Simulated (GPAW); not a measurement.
A run of GPAW 26.7.0 is set up as follows.

The input run.py:

```python
from ase.calculators.mixing import SumCalculator
from ase.filters import FrechetCellFilter
from ase.io import read, write
from ase.optimize import LBFGS
from dftd3.ase import DFTD3
from gpaw import GPAW, PW

atoms = read('Ag.xyz')

calc = GPAW(mode=PW(600),
            xc='PBE',
            kpts={'size': (11, 11, 11), 'gamma': True},
            occupations={'name': 'fermi-dirac', 'width': 0.05},
            nbands=18,
            convergence={'density': 1e-05, 'forces': 0.0001},
            maxiter=150,
            txt='gpaw.txt')
atoms.calc = SumCalculator([calc, DFTD3(method='pbe', damping='d3bj')])
opt = LBFGS(FrechetCellFilter(atoms), trajectory='relax.traj', logfile='-')
done = opt.run(fmax=0.05, steps=40)
calc.write('gs.gpw')
write('result.traj', atoms)
print('Converged:', done)
print('Cell:', atoms.cell.cellpar().round(4))
print('Volume:', round(atoms.get_volume(), 4))
print(atoms.get_scaled_positions().round(5))
```

The input Ag.xyz:

```xyz
1
Lattice="0.0000000000 2.0427500000 2.0427500000 2.0427500000 0.0000000000 2.0427500000 2.0427500000 2.0427500000 0.0000000000" Properties=species:S:1:pos:R:3 pbc="T T T"
Ag     0.0000000000      0.0000000000      0.0000000000
```

Potentials or basis: GPAW PAW data sets (gpaw-data 1.2.1), pw.

Run with:

```bash
$ OMP_NUM_THREADS=1 python run.py
```

Q: Predict the space group after relaxing (to 0.05 Å).

A: Fm-3m (No. 225).

Q: Estimate the relaxed volume.

A: 16.83 Å³/atom.

The path:
| step | energy change (eV) | largest force (eV/Å) | pressure (GPa) | volume (Å³) |
| --- | --- | --- | --- | --- |
| 1 | 0.0000 | 0.0000 | -1.38 | 17.05 |
| 2 | -0.0008 | 0.0000 | -0.71 | 16.94 |
| 3 | -0.0011 | 0.0000 | 0.02 | 16.83 |

Caveat: the real-space grid changes only in steps as the cell moves; pairwise dispersion overbinds metals, which lowers pressure and volume.

Timing: the PBE+D3(BJ) cell relaxation behind this took 30 s of wall time on one thread of Arm Neoverse V2. The host was shared with other jobs.
